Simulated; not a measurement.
GeSe:

```xyz
2
Lattice="0.0000 2.8085 2.8085 2.8085 0.0000 2.8085 2.8085 2.8085 0.0000" Properties=species:S:1:pos:R:3 pbc="T T T"
Se    2.8085    2.8085    2.8085
Ge    0.0000    0.0000    0.0000
```

Measurements of this composition are mostly on another form, of space group No. 62.

```yaml
Program: an electronic-structure code
Task: relaxation of cell and atoms
Functional: RPBE
Potentials_or_basis: all-electron LAPW, scalar-relativistic
Basis_error_allowed: 0.001 eV/atom
k_mesh: 8 × 8 × 8
Occupations: fermi-dirac, width 0.05 eV
Spin: no spin polarisation
```

At the start: volume 22.15 Å³/atom.

Question: How do energy, volume and symmetry change on relaxing?

Answer: Over 5 steps the energy falls by 12.2 meV/atom and the volume is 23.42 Å³/atom (+5.7 %); space group Fm-3m (No. 225, to 0.05 Å).

The path:
| step | energy change (eV) | largest force (eV/Å) | volume (Å³) |
| --- | --- | --- | --- |
| 1 | 0.0000 | 0.0000 | 44.30 |
| 2 | -0.0189 | 0.0000 | 48.14 |
| 3 | -0.0244 | 0.0000 | 46.95 |
| 4 | -0.0245 | 0.0000 | 46.84 |
| 5 | -0.0245 | 0.0000 | 46.84 |

Final structure:
```yaml
crystal:
  lattice:
    - [0.00000, 2.86101, 2.86101]
    - [2.86101, 0.00000, 2.86101]
    - [2.86101, 2.86101, 0.00000]
  atoms:
    - { symbol: Se, position: [0.50000, 0.50000, 0.50000] }
    - { symbol: Ge, position: [0.00000, 0.00000, 0.00000] }
```

Timing: the RPBE cell relaxation behind this (2 atoms in its input) took 27 s (wall time) on one thread of Arm Neoverse V1, with a peak memory of 0.29 GiB. The command was `dft run input.yaml --threads 1 --pin off --max-ram 3072MiB --backend cpu --events-out ev --progress --plain --runs-dir out`. The host was shared, so the time is rough. The program was a development build.
